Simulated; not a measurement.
The system is SnSeS.

```
Sn Se S
1.0
     3.76020    0.00000    0.00000
    -1.88010    3.25643    0.00000
     0.00000    0.00000    6.36403
Sn Se S
1 1 1
Direct
  0.33333 0.66667 0.00765
  0.00000 0.00000 0.75771
  0.66667 0.33333 0.23464
```

The cell comes from a database or a generator and needn't be the stable form of this composition.

Base run:

```yaml
Program: an electronic-structure code
Functional: PBE0
Potentials_or_basis: built-in PAW
Cutoff: 420 eV
Density_cutoff: 1680 eV
k_mesh: 6 × 6 × 4
Occupations: fermi-dirac, width 0.05 eV
Spin: no spin polarisation
```

Its results: band gap on the k mesh 2.37 eV, indirect (least direct gap 2.83 eV); largest force 0.247 eV/Å.

Problem. After a change of settings the same cell gave: band gap on the k mesh 1.70 eV, indirect (least direct gap 2.19 eV); largest force 0.225 eV/Å. Which change was it?
A. functional from PBE0 to LDA; k mesh from 6 × 6 × 4 to 8 × 8 × 4
B. functional from PBE0 to PBEsol; k mesh from 6 × 6 × 4 to 8 × 8 × 4
C. functional from PBE0 to HSE06
D. functional from PBE0 to r2SCAN; cutoff from 420 eV to 500 eV; density cutoff from 1680 eV to 2000 eV; k mesh from 6 × 6 × 4 to 8 × 8 × 4

Solution. C.

Caveats: spin-orbit coupling is left out, which moves the levels of the heavy elements; the PAW data sets come from PBE, with cores solved anew for the run's functional, which leaves a small shift of forces and pressure.

Not every run made on this cell is shown here.

Run times: 5 timed runs behind this (inputs of 3 atoms) took 11 to 91 s of wall time each (median 18 s), on 1 to 2 threads of AMD EPYC 7R13 (Zen 3) or Intel Xeon at 2.3 GHz, plus one NVIDIA H100 GPU for 2 of the runs. For example: PBEsol band structure, 11 s on one thread; PBE0 band structure, 91 s on one NVIDIA H100 GPU, with 2 threads. Each time covers all that its run computed. The hosts were shared, so the times are rough. The program was a development build.
